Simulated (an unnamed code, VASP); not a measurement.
# One calculation of ZrS2, two programs

```
CELL_PARAMETERS angstrom
3.62783 0.00000 0.00000
0.00000 5.88570 0.00000
0.00000 0.00000 26.51991
ATOMIC_POSITIONS crystal
Zr 0.50000 0.00000 0.28281
Zr 0.00000 0.00000 0.40128
Zr 0.50000 0.00000 0.51974
Zr 0.00000 0.00000 0.63821
S 0.00000 0.75318 0.32230
S 0.50000 0.24682 0.36179
S 0.50000 0.75318 0.44077
S 0.00000 0.24682 0.48026
S 0.00000 0.75318 0.55923
S 0.50000 0.24682 0.59872
S 0.50000 0.75318 0.67770
S 0.00000 0.24682 0.71719
```

Alike in both runs: task single point; functional PBEsol; k mesh 7 × 5 × 1; occupations gaussian, width 0.05 eV; no spin polarisation.

|  | VASP | unnamed code |
| --- | --- | --- |
| version | VASP 6.6.1 | unnamed code |
| potentials or method | VASP PAW PBE potentials, release 64 (Zr_sv, S) | scalar-relativistic, plane waves, PAW |
| plane-wave cutoff (eV) | 520 | 420 |
| valence electrons in the cell | 96 | 96 |

```tsv
	VASP	unnamed code	unnamed code less VASP
gap on the k mesh at the Fermi level (eV)	none	none	-
rms of the force components (eV/Å)	0.692	0.692	+0.0005
```

A gap of «none» marks a metal or a gap that the smearing closes.

Caveats: the PAW data sets were made with another functional, which shifts forces and pressure a little (VASP).

Run times:

- unnamed code: 55 s of wall time on 1 thread (processor not recorded), started by `dft run input.yaml --threads 1 --pin off --max-ram 3072MiB --backend cpu --events-out ev --progress --plain --runs-dir out`.

Each run was timed once on a host shared with other jobs, which can slow it. A run may also have computed things that aren't shown. The unnamed code was a development build.
